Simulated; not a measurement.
**Work function of Nb(100): what the settings cost and change**

How far do functional and pseudopotentials move the work function of Nb(100), and at what cost?

Program: an electronic-structure code. Level of theory: plane-wave DFT, PBE, built-in PAW, in the first sound run; inputs show where later runs differ. Results are calculated unless marked as measured.

The experiments to compare with:

For Nb (clean (100) face, a compiled value), “Anisotropic work function of elemental crystals” (2019, arxiv:1902.07811) quotes earlier work: work function (clean (100) face, a compiled value) 3.97 eV.

## (1) Starting point

The cell holds 7 atoms: 7 Nb. Cell: a = 3.300 Å, b = 3.300 Å, c = 27.900 Å, α = 90.0°, β = 90.0°, γ = 90.0°. Vacuum lies along c.

## (2) Run, setting PBE, built-in PAW (420 eV)

A work function rests on the faint tail of the density, so the SCF threshold is tight. PBE on the default files comes first; the next runs keep the geometry and change functional or files, each at the cutoff that its files recommend; a relaxation and, for heavy metals, spin-orbit coupling close the ladder.

Contents of input.yaml:

```yaml
crystal:
  lattice:
    - [3.3, 0.0, 0.0]
    - [0.0, 3.3, 0.0]
    - [0.0, 0.0, 27.9]
  atoms:
    - { symbol: Nb, position: [0.0, 0.0, 0.3225806452] }
    - { symbol: Nb, position: [0.5, 0.5, 0.3817204301] }
    - { symbol: Nb, position: [0.0, 0.0, 0.4408602151] }
    - { symbol: Nb, position: [0.5, 0.5, 0.5] }
    - { symbol: Nb, position: [0.0, 0.0, 0.5591397849] }
    - { symbol: Nb, position: [0.5, 0.5, 0.6182795699] }
    - { symbol: Nb, position: [0.0, 0.0, 0.6774193548] }
kpoints:
  mp_grid: { grid: [12, 12, 1] }
hamiltonian:
  xc: pbe
scf:
  occupations: { method: fermi_dirac, width: 0.1 }
  convergence: { dr2_threshold: 1.0e-09 }
efield:
  axis: 3
  dipole_correction: true
  ramp_position: 0.97
  ramp_width: 0.06
output:
  write_potential: true
  write_density: true
  volumetric_format: npy
  elf: true
```

On the command line:

```console
> dft run input.yaml --threads 2 --pin off --max-ram 3072MiB --backend cpu --events-out ev --progress --plain --runs-dir out
```

Numbers of over 12 decimals in the logs are rounded to 6 here.

What it wrote:

```text
Engine: dft, aarch64-unknown-linux-gnu
Pseudopotentials: kind: paw
Pseudopotential: Nb, paw, valence charge 13, recommended cutoff 420 eV (normal), Nb.paw
Functional definition: PBE
  parameter kappa = 0.804
  parameter beta = 0.066725
  exchange = pbe_x(kappa = kappa, mu = beta*pi^2/3)
  correlation = pbe_c(beta = beta)
Crystal: 7 atoms, lattice volume = 303.831 Å³
Basis set: ecut = 420 eV, 6013 PW (Γ)
Bands: 55, of which v1, the nominal top of the filled ones, is band 46 counted from 1 (45 counted from 0)
Symmetry: 8 space group operations
k-points: 28 of 144
Non-local potential: Nb, projectors of the file, l = 0: 3, l = 1: 2, l = 2: 2, l = 3: 1
PAW form: soft (Blöchl's): semilocal exchange-correlation on the pseudo side does not see the compensation charge
PAW one-centre angular grid: Nb, 590 points (default); XC on 64 Gauss nodes
Initial density: superposition of atomic densities (neutral atoms: chi_scale 0, normalization atom), corrected by the library's trained network
Initial wavefunctions: pseudopotential atomic-orbital guess
Functional: x = pbe(κ = 0.804, μ = 0.219515), c = pbe(β = 0.066725)
SCF iter   1: F=—  HF=-31863.016389 eV  |F-HF|=—  |Δ(HF+E_count)|=         —  Δρ=1.46e-2  dr2=1.61e1  ethr=1.77e-3  p=0.000 e·Å  D=9.33e-14 V/Å  ΔV_dip=-0.00 eV  dr2_dipole=9.26e-8  V_vac-E_F(+/−)=4.15/4.15 eV  ⟨swp⟩=8.7  Hψ=7084  notcnv=0
efield: sawtooth ramp at fractional position 0.9700 (set: `efield.ramp_position`, or a place that a band, a saddle search or an elastic batch's reference lends), width 0.0600; the density the first Hamiltonian is built on has a dipole p = 0.000 e·Å; the dipole correction subtracts the counter field D = 9.33e-14 V/Å, which shifts the + side's vacuum level by -0.00 eV against the − side's; the planar-averaged density in the ramp window peaks in size at 1.9e-5 e/Å³
preconditioner: auto → LDOS  [metal: Δε(μ)=0.018 eV  Ē_g=3.156 eV  σ=0.100 eV  W_gap=0.04  n_scr=62 (ndim 8)  ℏωp=12.6 eV  f_vac=0.509  D(μ)=7.29/eV (n_scr^D=46)  β→1.0]
SCF iter   2: F=—  HF=-31862.788900 eV  |F-HF|=—  |Δ(HF+E_count)|=   2.27e-1  Δρ=9.43e-3  dr2=4.29e0  ethr=1.77e-3  p=-0.000 e·Å  D=-2.67e-5 V/Å  ΔV_dip=0.00 eV  dr2_dipole=1.56e-8  V_vac-E_F(+/−)=3.47/3.47 eV  ⟨swp⟩=3.1  Hψ=2326  notcnv=0
SCF iter   3: F=—  HF=-31862.693622 eV  |F-HF|=—  |Δ(HF+E_count)|=   9.53e-2  Δρ=1.62e-3  dr2=1.45e-1  ethr=1.77e-3  p=-0.000 e·Å  D=-9.39e-6 V/Å  ΔV_dip=0.00 eV  dr2_dipole=2.22e-8  V_vac-E_F(+/−)=3.73/3.73 eV  ⟨swp⟩=2.1  Hψ=1888  notcnv=0
SCF iter   4: F=—  HF=-31862.694631 eV  |F-HF|=—  |Δ(HF+E_count)|=   1.01e-3  Δρ=3.81e-4  dr2=1.28e-3  ethr=1.59e-4  p=-0.000 e·Å  D=-5.14e-6 V/Å  ΔV_dip=0.00 eV  dr2_dipole=5.69e-11  V_vac-E_F(+/−)=3.69/3.69 eV  ⟨swp⟩=1.0  Hψ=1612  notcnv=0
SCF iter   5: F=—  HF=-31862.694695 eV  |F-HF|=—  |Δ(HF+E_count)|=   6.42e-5  Δρ=1.29e-4  dr2=3.59e-4  ethr=1.40e-6  p=-0.000 e·Å  D=-2.75e-6 V/Å  ΔV_dip=0.00 eV  dr2_dipole=8.48e-11  V_vac-E_F(+/−)=3.70/3.70 eV  ⟨swp⟩=2.5  Hψ=2161  notcnv=0
SCF iter   6: F=—  HF=-31862.694710 eV  |F-HF|=—  |Δ(HF+E_count)|=   1.51e-5  Δρ=5.21e-5  dr2=5.82e-5  ethr=3.95e-7  p=-0.000 e·Å  D=-1.53e-6 V/Å  ΔV_dip=0.00 eV  dr2_dipole=3.20e-12  V_vac-E_F(+/−)=3.71/3.71 eV  ⟨swp⟩=1.5  Hψ=1582  notcnv=0
SCF iter   7: F=—  HF=-31862.694709 eV  |F-HF|=—  |Δ(HF+E_count)|=   1.49e-6  Δρ=1.84e-5  dr2=3.44e-6  ethr=6.40e-8  p=-0.000 e·Å  D=-4.69e-7 V/Å  ΔV_dip=0.00 eV  dr2_dipole=4.38e-13  V_vac-E_F(+/−)=3.72/3.72 eV  ⟨swp⟩=2.0  Hψ=1837  notcnv=0
SCF iter   8: F=—  HF=-31862.695062 eV  |F-HF|=—  |Δ(HF+E_count)|=   3.54e-4  Δρ=5.51e-6  dr2=3.21e-7  ethr=3.78e-9  p=-0.000 e·Å  D=-1.59e-7 V/Å  ΔV_dip=0.00 eV  dr2_dipole=1.62e-12  V_vac-E_F(+/−)=3.72/3.72 eV  ⟨swp⟩=2.4  Hψ=2208  notcnv=0
SCF iter   9: F=—  HF=-31862.695062 eV  |F-HF|=—  |Δ(HF+E_count)|=   7.26e-8  Δρ=2.15e-6  dr2=5.32e-8  ethr=3.53e-10  p=-0.000 e·Å  D=-2.90e-8 V/Å  ΔV_dip=0.00 eV  dr2_dipole=5.46e-13  V_vac-E_F(+/−)=3.72/3.72 eV  ⟨swp⟩=2.4  Hψ=2424  notcnv=0
SCF iter  10: F=—  HF=-31862.695062 eV  |F-HF|=—  |Δ(HF+E_count)|=   1.68e-8  Δρ=6.83e-7  dr2=3.93e-9  ethr=5.84e-11  p=-0.000 e·Å  D=-9.27e-9 V/Å  ΔV_dip=0.00 eV  dr2_dipole=7.69e-15  V_vac-E_F(+/−)=3.72/3.72 eV  ⟨swp⟩=2.0  Hψ=2502  notcnv=0
SCF iter  11: F=-31862.695062 eV  HF=-31862.695062 eV  |F-HF|=5.60e-10  |Δ(HF+E_count)|=   2.80e-9  Δρ=1.83e-7  dr2=5.53e-10  ethr=1.10e-12  p=-0.000 e·Å  D=-2.42e-9 V/Å  ΔV_dip=0.00 eV  dr2_dipole=4.63e-14  V_vac-E_F(+/−)=3.72/3.72 eV  ⟨swp⟩=9.4  Hψ=4191  notcnv=0
SCF 1 converged in 11 iterations: F = -31862.695062 eV  dr2 = 5.53e-10
  greatest PAW one-centre occupation: 0.998 electrons in one spin orbital (limit 2), on the Nb atom at site 1 (counted from 0), in its partial waves of l = 0
WARN: The output density's exchange-correlation potential varies sharply where the density is thin. Do not read a vacuum level from v_tot or v_xc, or from such a field of the output density. On a cell that repeats whose density bears no net charge and no dipole along the vacuum's axis use v_es (v_loc + v_h of the components); under efield.dipole_correction with no amplitude use v_es + v_field, which holds any externa [...]
SCF converged after 11 iterations
Free energy (F): -31862.695062 eV
Harris-Foulkes:  -31862.695062 eV  (|F-HF|=5.60e-10)
Internal energy: -31862.367972 eV  (E = F + TS)
E sigma→0 (E₀):  -31862.531517 eV
Entropy (-TS):   -0.327091 eV (-46.727 meV/atom)
Fermi energy:    5.409373 eV
Dipole field:    D = 0.000000 V/Å  (p = 0.000000 e·Å, saw-weighted, corrected)
Work function:   Φ+ = 3.7228 eV   Φ− = 3.7228 eV
Levels:          The Fermi level and band energies are counted from a zero that moves with the ramp; work functions are not
--- Per-component energies (eV) ---
  E_band       = -1617.456655
  E_kinetic    = 2753.826367
  E_local      = -115312.525675  (includes V_loc(G=0)·N_el)
  E_nonlocal   = 841.501194
  E_hartree    = 56168.382060
  E_xc         = -1223.342997
  E_vxc        = -1483.252355  (∫ρ·V_xc dr)
  E_paw        = -21514.079691  (= ΣΔE_a)
  E_vpaw       = -753.764570  (= ΣTr[D̂ρ^β])
  E_aug_tail   = 0.000047  (compensation charges beyond the density's cutoff)
  E_efield     = 0.000000  (sawtooth field / dipole correction)
  E_vefield    = 0.000000  (∫n·V_field dr)
  E_ewald      = 46423.870723
  E_smearing   = -0.327091  (= −TS)
  E_closure    = 0.000000  (closes the sum)
  Σ components = -31862.695062   (vs F -31862.695062, Δ=0.00e0)
--- Band table (eV; the first three rows and the last of 28) ---
  k-point 0: bands = [... 42 lower, 5.5834, 5.5834, 5.6256, 5.6256, 5.7834, 5.7834, 5.7922, 6.1417, ... 5 higher]
  k-point 1: bands = [... 42 lower, 5.3992, 5.4020, 5.5942, 5.6134, 5.7300, 5.8350, 5.8859, 6.0928, ... 5 higher]
  k-point 2: bands = [... 42 lower, 5.1726, 5.2877, 5.3209, 5.4337, 5.5397, 6.0524, 6.1291, 6.1853, ... 5 higher]
  k-point 27: bands = [... 42 lower, 4.3216, 5.1844, 5.1844, 6.3607, 6.3607, 7.5880, 7.6072, 7.8626, ... 5 higher]
```

Wall time 60 s (2 threads of Arm Neoverse N1, shared host); peak memory 0.77 GiB.

This step gave:

```yaml
energy_at_zero_smearing: -31862.5315 eV
work_function_upper_face: 3.723 eV
```

Running mean over 1.65 Å of the planar mean; the ramp of the sawtooth is left out. Electron's electrostatic potential energy less the Fermi level against z:

| z (Å) | electron's electrostatic potential energy less the Fermi level (eV) |
| --- | --- |
| 4 | 3.72 |
| 5 | 3.71 |
| 6 | 3.61 |
| 7 | 2.84 |
| 8 | -2.85 |
| 9 | -10.7 |
| 10 | -11.0 |
| 11 | -11.0 |
| 12 | -11.0 |
| 13 | -11.0 |
| 14 | -11.0 |
| 15 | -11.0 |
| 16 | -11.0 |
| 17 | -11.0 |
| 18 | -11.1 |
| 19 | -10.3 |
| 20 | -1.86 |
| 21 | 3.00 |
| 22 | 3.63 |
| 23 | 3.71 |
| 24 | 3.72 |

ELF in the ca plane at fractional y = 0.000, with atoms of Nb within 0.2 Å of it. It is the smooth field of the valence electrons, not physical close to the nuclei.

Ten even steps from '0' (0.00) to '9' (0.75), each cell a mean:
```
28968834425968833425978932535977961110000000
14898535633788534633788634653699731110000000
11343356653333346653333345664343211111000000
22234665555433565555433455556643222221000000
22346765456544565556544565457753222221000000
11223466554222355554322355565432212211000000
13576346643566435643466435653467521111000000
27999735524999734534999833644899941110000000
38837934426936832425945942535954961110000000
```
Columns run along c (16.0 Å, from fractional 0.28 to 0.86 of the cell), rows up along a (3.3 Å). Atoms in or near the plane, at fractional coordinates: Nb at (0.32, 0.00), Nb at (0.44, 0.00), Nb at (0.56, 0.00), Nb at (0.68, 0.00).

Electrostatic potential energy in the ca plane at fractional y = 0.000, with atoms of Nb within 0.2 Å of it. With pseudopotentials it is smooth inside the atoms' cores, unlike the true potential.

Ten even steps from '0' (-75 eV) to '9' (9 eV), each cell a mean:
```
85100489996200479996200379997200278999999999
97534799998534689998534689998633689999999999
99878899999878899999878899999877899999999999
99999999999999999999999999999999999999999999
99999999999999999999999999999999999999999999
99888999999988999999988999999988999999999999
98656899998756799998756799999766789999999999
86312589997312589997411489997411479999999999
85100389986100379996100279996200268999999999
```
Columns run along c (16.0 Å, from fractional 0.28 to 0.86 of the cell; values clipped at the 3rd and 97th percentile), rows up along a (3.3 Å). Atoms in or near the plane, at fractional coordinates: Nb at (0.32, 0.00), Nb at (0.44, 0.00), Nb at (0.56, 0.00), Nb at (0.68, 0.00).

Valence density in the ca plane at fractional y = 0.000, with atoms of Nb within 0.2 Å of it. It is the smooth field of the valence electrons, not physical close to the nuclei.

Ten even steps from '0' (0.0 e/Å³) to '9' (5.0 e/Å³), each cell a mean:
```
03899410002799510002699510001699610000000000
01354100001354200001354200000255200000000000
00011000000011000000011000000011000000000000
00000000000000000000000000000000000000000000
00000000000000000000000000000000000000000000
00000000000000000000000000000000000000000000
00132100000122100000122100000122100000000000
02687300001587300001588410001488410000000000
03999510002899610002799610002799710000000000
```
Columns run along c (16.0 Å, from fractional 0.28 to 0.86 of the cell), rows up along a (3.3 Å). Atoms in or near the plane, at fractional coordinates: Nb at (0.32, 0.00), Nb at (0.44, 0.00), Nb at (0.56, 0.00), Nb at (0.68, 0.00).

The work function is 3.723 eV.

## (3) Run

This step: plane-wave DFT, LDA, built-in PAW.

Edit input.yaml of step 2 so:

```diff
@@ -16,3 +16,3 @@
 hamiltonian:
-  xc: pbe
+  xc: lda
 scf:
@@ -29,2 +29 @@
   volumetric_format: npy
-  elf: true
```

What it wrote:

```text
[...]
Crystal: 7 atoms, lattice volume = 303.831 Å³
Basis set: ecut = 420 eV, 6013 PW (Γ)
Bands: 55, of which v1, the nominal top of the filled ones, is band 46 counted from 1 (45 counted from 0)
Symmetry: 8 space group operations
k-points: 28 of 144
[...]
k-point 0: bands = [... 42 lower, 5.3064, 5.3064, 5.3433, 5.3433, 5.5055, 5.5090, 5.5090, 5.8588, ... 5 higher]
  k-point 1: bands = [... 42 lower, 5.1213, 5.1263, 5.3111, 5.3347, 5.4500, 5.5576, 5.6139, 5.8182, ... 5 higher]
  k-point 2: bands = [... 42 lower, 4.8998, 5.0112, 5.0482, 5.1539, 5.2599, 5.7753, 5.8545, 5.9077, ... 5 higher]
  k-point 27: bands = [... 42 lower, 4.0674, 4.9342, 4.9342, 6.1144, 6.1144, 7.3019, 7.3222, 7.6053, ... 5 higher]
[key lines of the parts left out:]
SCF converged after 11 iterations
Free energy (F): -31094.027909 eV
Fermi energy:    5.140863 eV
Dipole field:    D = -0.000000 V/Å  (p = -0.000000 e·Å, saw-weighted, corrected)
Work function:   Φ+ = 3.9835 eV   Φ− = 3.9835 eV
```

Wall time 60 s (2 threads); peak memory 0.75 GiB; 1.9 min of CPU time.

The work function is 3.983 eV, +0.261 eV from the run “PBE, built-in PAW (420 eV)”, at 0.99 times its CPU time.

## (4) Run

This step: plane-wave DFT, PBEsol, built-in PAW.

Edit input.yaml of step 3 so:

```diff
@@ -16,3 +16,3 @@
 hamiltonian:
-  xc: lda
+  xc: pbesol
 scf:
```

What it wrote:

```text
[...]
Crystal: 7 atoms, lattice volume = 303.831 Å³
Basis set: ecut = 420 eV, 6013 PW (Γ)
Bands: 55, of which v1, the nominal top of the filled ones, is band 46 counted from 1 (45 counted from 0)
Symmetry: 8 space group operations
k-points: 28 of 144
[...]
k-point 0: bands = [... 42 lower, 5.4791, 5.4791, 5.5211, 5.5211, 5.6794, 5.6794, 5.6871, 6.0373, ... 5 higher]
  k-point 1: bands = [... 42 lower, 5.2949, 5.2964, 5.4892, 5.5088, 5.6251, 5.7287, 5.7817, 5.9896, ... 5 higher]
  k-point 2: bands = [... 42 lower, 5.0657, 5.1819, 5.2141, 5.3276, 5.4338, 5.9478, 6.0262, 6.0796, ... 5 higher]
  k-point 27: bands = [... 42 lower, 4.2165, 5.0804, 5.0804, 6.2567, 6.2567, 7.4914, 7.5110, 7.7510, ... 5 higher]
[key lines of the parts left out:]
SCF converged after 11 iterations
Free energy (F): -31464.361927 eV
Fermi energy:    5.302077 eV
Dipole field:    D = 0.000000 V/Å  (p = 0.000000 e·Å, saw-weighted, corrected)
Work function:   Φ+ = 3.8065 eV   Φ− = 3.8065 eV
```

It took 60 s on 2 threads; peak memory 0.77 GiB; 1.9 min of CPU time.

The work function is 3.807 eV, +0.084 eV from the run “PBE, built-in PAW (420 eV)”, at 1.00 times its CPU time.

## (5) Run

This step: plane-wave DFT, RPBE, built-in PAW.

Edit input.yaml of step 4 so:

```diff
@@ -16,3 +16,3 @@
 hamiltonian:
-  xc: pbesol
+  xc: rpbe
 scf:
```

What it wrote:

```text
[...]
Crystal: 7 atoms, lattice volume = 303.831 Å³
Basis set: ecut = 420 eV, 6013 PW (Γ)
Bands: 55, of which v1, the nominal top of the filled ones, is band 46 counted from 1 (45 counted from 0)
Symmetry: 8 space group operations
k-points: 28 of 144
[...]
k-point 0: bands = [... 42 lower, 5.7036, 5.7036, 5.7473, 5.7473, 5.9030, 5.9030, 5.9157, 6.2640, ... 5 higher]
  k-point 1: bands = [... 42 lower, 5.5240, 5.5284, 5.7171, 5.7340, 5.8519, 5.9580, 6.0077, 6.2118, ... 5 higher]
  k-point 2: bands = [... 42 lower, 5.2980, 5.4081, 5.4444, 5.5555, 5.6624, 6.1727, 6.2482, 6.3113, ... 5 higher]
  k-point 27: bands = [... 42 lower, 4.4375, 5.3000, 5.3000, 6.4762, 6.4762, 7.7167, 7.7354, 7.9839, ... 5 higher]
[key lines of the parts left out:]
SCF converged after 11 iterations
Free energy (F): -31911.220058 eV
Fermi energy:    5.529560 eV
Dipole field:    D = -0.000000 V/Å  (p = -0.000000 e·Å, saw-weighted, corrected)
Work function:   Φ+ = 3.5713 eV   Φ− = 3.5713 eV
```

Wall time 59 s (2 threads); peak memory 0.77 GiB.

The work function is 3.571 eV, -0.151 eV from the run “PBE, built-in PAW (420 eV)”, at 0.99 times its CPU time.

## (6) Slab

This step: plane-wave DFT, r2SCAN, built-in PAW.

Edit input.yaml of step 5 so:

```diff
@@ -16,3 +16,3 @@
 hamiltonian:
-  xc: rpbe
+  xc: r2scan
 scf:
```

What it wrote:

```text
[...]
Crystal: 7 atoms, lattice volume = 303.831 Å³
Basis set: ecut = 500 eV, 7693 PW (Γ), exchange–correlation on 100×100×864 points (64 copies of the dense FFT grid, shifted against one another)
Bands: 55, of which v1, the nominal top of the filled ones, is band 46 counted from 1 (45 counted from 0)
Symmetry: 8 space group operations
k-points: 28 of 144
[...]
k-point 0: bands = [... 42 lower, 5.6206, 5.6206, 5.6796, 5.6796, 5.8305, 5.8305, 5.8713, 6.2262, ... 5 higher]
  k-point 1: bands = [... 42 lower, 5.4045, 5.4411, 5.6524, 5.6583, 5.7827, 5.8916, 5.9253, 6.1570, ... 5 higher]
  k-point 2: bands = [... 42 lower, 5.1732, 5.3081, 5.3300, 5.4664, 5.5840, 6.1155, 6.1953, 6.2572, ... 5 higher]
  k-point 27: bands = [... 42 lower, 4.2290, 5.1278, 5.1278, 6.3523, 6.3523, 7.7461, 7.7639, 7.9638, ... 5 higher]
[key lines of the parts left out:]
SCF converged after 12 iterations
Free energy (F): -31941.897591 eV
Fermi energy:    5.413183 eV
Dipole field:    D = -0.000000 V/Å  (p = -0.000000 e·Å, saw-weighted, corrected)
Work function:   Φ+ = 3.7119 eV   Φ− = 3.7119 eV
```

Run time: 2.5 min. Hardware: 2 threads; peak memory 1.3 GiB; 4.8 min of CPU time.

The work function is 3.712 eV, -0.011 eV from the run “PBE, built-in PAW (420 eV)”, at 2.5 times its CPU time.

## (7) Slab

This step: plane-wave DFT, PBE, JTH PAW.

Edit input.yaml of step 6 so:

```diff
@@ -16,3 +16,4 @@
 hamiltonian:
-  xc: r2scan
+  xc: pbe
+  pseudopotentials: { kind: paw, source: jth }
 scf:
```

What it wrote:

```text
[...]
k-point 0: bands = [... 42 lower, 5.4542, 5.4542, 5.4970, 5.4970, 5.6533, 5.6533, 5.6636, 6.0120, ... 5 higher]
  k-point 1: bands = [... 42 lower, 5.2673, 5.2726, 5.4655, 5.4843, 5.6001, 5.7051, 5.7551, 5.9629, ... 5 higher]
  k-point 2: bands = [... 42 lower, 5.0413, 5.1577, 5.1902, 5.3039, 5.4103, 5.9222, 5.9990, 6.0545, ... 5 higher]
  k-point 27: bands = [... 42 lower, 4.1900, 5.0516, 5.0516, 6.2268, 6.2268, 7.4575, 7.4766, 7.7284, ... 5 higher]
[key lines of the parts left out:]
SCF converged after 14 iterations
Free energy (F): -31832.021643 eV
Fermi energy:    5.278315 eV
Dipole field:    D = -0.000000 V/Å  (p = -0.000001 e·Å, saw-weighted, corrected)
Work function:   Φ+ = 3.7254 eV   Φ− = 3.7253 eV
```

The job ended after 6.1 min (2 threads; peak memory 2.6 GiB).

The work function is 3.725 eV, +0.003 eV from the run “PBE, built-in PAW (420 eV)”, at 6.2 times its CPU time.

## (8) Run

This step: plane-wave DFT, PBE, norm-conserving.

Edit input.yaml of step 7 so:

```diff
@@ -17,3 +17,3 @@
   xc: pbe
-  pseudopotentials: { kind: paw, source: jth }
+  pseudopotentials: { kind: nc }
 scf:
```

What it wrote:

```text
[...]
Crystal: 7 atoms, lattice volume = 303.831 Å³
Basis set: ecut = 1115.666836 eV, 25575 PW (Γ)
Bands: 55, of which v1, the nominal top of the filled ones, is band 46 counted from 1 (45 counted from 0)
Symmetry: 8 space group operations
k-points: 28 of 144
[...]
k-point 0: bands = [... 42 lower, 5.6722, 5.6722, 5.7146, 5.7146, 5.8718, 5.8718, 5.8810, 6.2303, ... 5 higher]
  k-point 1: bands = [... 42 lower, 5.4871, 5.4903, 5.6830, 5.7023, 5.8184, 5.9233, 5.9743, 6.1816, ... 5 higher]
  k-point 2: bands = [... 42 lower, 5.2604, 5.3760, 5.4092, 5.5220, 5.6283, 6.1409, 6.2178, 6.2734, ... 5 higher]
  k-point 27: bands = [... 42 lower, 4.4098, 5.2728, 5.2728, 6.4492, 6.4492, 7.6761, 7.6953, 7.9505, ... 5 higher]
[key lines of the parts left out:]
SCF converged after 13 iterations
Free energy (F): -12639.996745 eV
Fermi energy:    5.497569 eV
Dipole field:    D = 0.000002 V/Å  (p = 0.000003 e·Å, saw-weighted, corrected)
Work function:   Φ+ = 3.7233 eV   Φ− = 3.7233 eV
```

It took 6.6 min on 2 threads; peak memory 2.2 GiB; 13 min of CPU time.

The work function is 3.723 eV, +0.001 eV from the run “PBE, built-in PAW (420 eV)”, at 6.7 times its CPU time.

(Continued in part 2 of 2.)

[Logs are printed without paths, hosts, clocks, repeated set-up lines and the standing remarks that a program may print on its own settings, such as how far it seeks lower states.]

[Hosts, paths, dates, database ids (printed as entryN), source tags and the programs' standing remarks are cut or masked in the printed files.]

[Maps of the electrostatic potential energy from the program leave out the sawtooth potential of an applied field or a dipole correction, so their vacuum need not be flat; planar profiles and work functions include it.]
